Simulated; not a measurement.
Input and command of a calculation (plane waves; scalar-relativistic PAW potentials unless the input names others):

```yaml
crystal:
  lattice:
    - [3.6480902766, 0.0, 0.0]
    - [0.0, 3.6480902766, 0.0]
    - [0.0, 0.0, 3.6480902766]
  atoms:
    - { symbol: Ni, position: [0.5, 0.0, 0.5] }
    - { symbol: Ni, position: [0.0, 0.5, 0.5] }
    - { symbol: Ni, position: [0.5, 0.5, 0.0] }
    - { symbol: Ge, position: [0.0, 0.0, 0.0] }
basis:
  ecutwfc: 420
kpoints:
  mp_grid: { grid: [12, 12, 12] }
hamiltonian:
  xc: b3-lyp
scf:
  occupations: { method: gaussian, width: 0.1 }
  max_iter: 60
output:
  forces: true
  eigenvalues: true
  stress: true
```

```bash
dft run input.yaml --threads 1 --pin off --max-ram 2560MiB --backend cpu --events-out ev --progress --plain --runs-dir out
```

Will this input run?

The program refuses it, because of an unknown functional (hamiltonian.xc: "pbe" → "b3-lyp"; the functional meant is spelt b3lyp). With the sound run's settings it is accepted.

Abridged log:
```
Error: YAML parse error: error: line 16 column 7: hamiltonian.xc: unknown variant `b3-lyp`, expected one of `lda`, `lda-pw`, `pw92`, `pbe`, `pbesol`, `rpbe`, `revpbe`, `blyp`, `pbe0`, `revpbe0`, `b3lyp`, `b3lyp5`, `hse06`, `wpbeh`, `hiss`, `lc_wpbe`, `cam_b3lyp`, `hf`, `r2scan`, `r2scanh`, `r2scan0`, `r2scan50`
  --> <input>:16:7
   |
14 |   mp_grid: { grid: [12, 12, 12] }
15 | hamiltonian:
16 |   xc: b3-lyp
   |       ^ hamiltonian.xc: unknown variant `b3-lyp`, expected one of `lda`, `lda-pw`, `pw92`, `pbe`, `pbesol`, `rpbe`, `revpbe`, `blyp`, `pbe0`, `revpbe0`, `b3lyp`, `b3lyp5`, `hse06`, `wpbeh`, `hiss`, `lc_wpbe`, `cam_b3lyp`, `hf`, `r2scan`, `r2scanh`, `r2scan0`, `r2scan50`
17 | scf:
18 |   occupations: { method: gaussian, width: 0.1 }
   |
```